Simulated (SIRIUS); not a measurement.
Crystal: Ti3AlC.

```
Ti Al C
1.0
     4.16994    0.00000    0.00000
     0.00000    4.16994    0.00000
     0.00000    0.00000    4.16994
Ti Al C
3 1 1
Cartesian
  0.0000 2.0850 2.0850
  2.0850 0.0000 2.0850
  2.0850 2.0850 0.0000
  0.0000 0.0000 0.0000
  2.0850 2.0850 2.0850
```

The cell comes from a database or a generator and needn't be the stable form of this composition.

Base run:

- Program: SIRIUS 7.10.0
- Functional: AM05
- Potentials or basis: PseudoDojo 0.4.1 PBE standard (scalar relativistic)
- Cutoff: 1152 eV
- Density cutoff: 4606 eV
- k mesh: 5 × 5 × 5
- Occupations: fermi-dirac, width 0.05 eV
- Spin: no spin polarisation

Its results: band gap on the k mesh none (metal or under the smearing width); pressure -3.5 GPa.

Task: After a change of settings the same cell gave: band gap on the k mesh none (metal or under the smearing width); pressure 3.5 GPa. Which change was it?
A. functional from AM05 to PW91; libxc names from ["XC_GGA_X_AM05", "XC_GGA_C_AM05"] to ["XC_GGA_X_PW91", "XC_GGA_C_PW91"]
B. functional from AM05 to RPBE; libxc names from ["XC_GGA_X_AM05", "XC_GGA_C_AM05"] to ["XC_GGA_X_RPBE", "XC_GGA_C_PBE"]
C. functional from AM05 to PBEsol; libxc names from ["XC_GGA_X_AM05", "XC_GGA_C_AM05"] to ["XC_GGA_X_PBE_SOL", "XC_GGA_C_PBE_SOL"]
D. functional from AM05 to BPBE; libxc names from ["XC_GGA_X_AM05", "XC_GGA_C_AM05"] to ["XC_GGA_X_B88", "XC_GGA_C_PBE"]

Result: B.

Caveats: the potentials were made for another functional, which shifts forces and pressure.

Runs at the PBE level aren't shown here.

Run times: 10 timed runs behind this (inputs of 5 atoms) took 63 to 77 s of wall time each (median 69 s), on one thread of Arm Neoverse V2. Of these: RPBE single point, 67 s; PW91 single point, 69 s; AM05 single point, 69 s; PBEsol single point, 71 s; BPBE single point, 76 s. This isn't a like-for-like benchmark. The hosts were shared with other jobs.
